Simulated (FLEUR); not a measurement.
## NiO2 in FLEUR: the effect of Hubbard term

NiO2:

```
Ni O
1.0
     2.79878    0.00000    0.00000
    -1.39939    2.42382    0.00000
     0.00000    0.00000    4.61827
Ni O
1 2
Direct
  0.00000 0.00000 0.50000
  0.33333 0.66667 0.29396
  0.66667 0.33333 0.70604
```

The cell comes from a database or a generator and needn't be the stable form of this composition.

Alike in all runs:

| Quantity | Value |
| --- | --- |
| Program | FLEUR MaX-R8.1 (later development tree) |
| Task | single point |
| Functional | PBEsol |
| Potentials or basis | all-electron |
| Basis | FLAPW |
| Kmax | 5.33 1/bohr |
| k mesh | 9 × 9 × 5 |
| Occupations | fermi-dirac, width 0.05 eV |
| Spin | collinear spin, ferromagnetic start |
| Starting moments | [1.0, 0.0, 0.0] μB |
| Gmax | 16.5 1/bohr |
| Muffin-tin radii | Ni 1.84, O 1.41 bohr |
| lmax | Ni 8, O 8 |
| lnonsphr | Ni 8, O 8 |
| Local orbitals a species | Ni 4, O 3 |
| Max iterations | 100 |

```csv
Hubbard term,gap on the mesh (eV)
Ni d U = 0.0 eV,1.05
Ni d U = 2 eV,?
Ni d U = 3 eV,1.54
Ni d U = 4 eV,1.56
Ni d U = 5 eV,1.58
Ni d U = 6 eV,1.59
```

Problem. What does the run with Hubbard term Ni d U = 2 eV give?

Solution. gap on the mesh 1.41 eV.

Worked out: A parabola through the other rows of the gap on the mesh, of slope 0.131 eV per eV there, gives 1.40 eV, against the run's 1.41.

Caveats: an odd mesh through Γ misses points on the zone boundary, where band edges often lie.

Timing: 6 timed runs behind this (PBEsol+U single point; inputs of 3 atoms) needed 3.5 to 4.6 min of wall time each (median 4.1 min), on one thread of Arm Neoverse V2. Launch command: `inpgen -f crystal.txt -profile fastHighL; fleur_MPI`. The hosts were shared, so the times are rough.
